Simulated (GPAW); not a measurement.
Crystal: HgSe.

```
Hg Se
1.0
     0.00000    3.03900    3.03900
     3.03900    0.00000    3.03900
     3.03900    3.03900    0.00000
Hg Se
1 1
Direct
  0.00000 0.00000 0.00000
  0.75000 0.75000 0.75000
```

| Item | Value |
| --- | --- |
| Program | GPAW 26.7.0 |
| Task | relaxation of cell and atoms |
| Functional | revPBE |
| Dispersion | D4 |
| Potentials or basis | the program's PAW data sets (release 1.2.1) made for this functional |
| Cutoff | 600 eV |
| Basis | pw |
| k mesh | 8 × 8 × 8 |
| Occupations | fermi-dirac, width 0.05 eV |
| Spin | no spin polarisation |

At the start: pressure 2.7 GPa; volume 28.07 Å³/atom.

**Question.** How do energy, volume and symmetry change on relaxing?

**Answer.** Over 4 steps the energy falls by 12.0 meV/atom and the volume is 29.52 Å³/atom (+5.2 %); space group F-43m (No. 216, to 0.05 Å).

The path:
```
step  energy change (eV)  largest force (eV/Å)  pressure (GPa)  volume (Å³)
   1              0.0000                0.0000            2.75        56.13
   2             -0.0089                0.0000            2.13        56.72
   3             -0.0239                0.0000            0.14        58.87
   4             -0.0240                0.0000            0.01        59.04
```

Final structure:
```yaml
crystal:
  lattice:
    - [0.00000, 3.09051, 3.09051]
    - [3.09051, 0.00000, 3.09051]
    - [3.09051, 3.09051, 0.00000]
  atoms:
    - { symbol: Hg, position: [0.00000, 0.00000, 0.00000] }
    - { symbol: Se, position: [0.75000, 0.75000, 0.75000] }
```

Caveat: the real-space grid changes only in steps as the cell moves; pairwise dispersion overbinds metals, which lowers pressure and volume.

Timing: the revPBE+D4 cell relaxation behind this (2 atoms in its input) took 2.1 min on one thread of Arm Neoverse V1. The host was shared, so the time is rough.
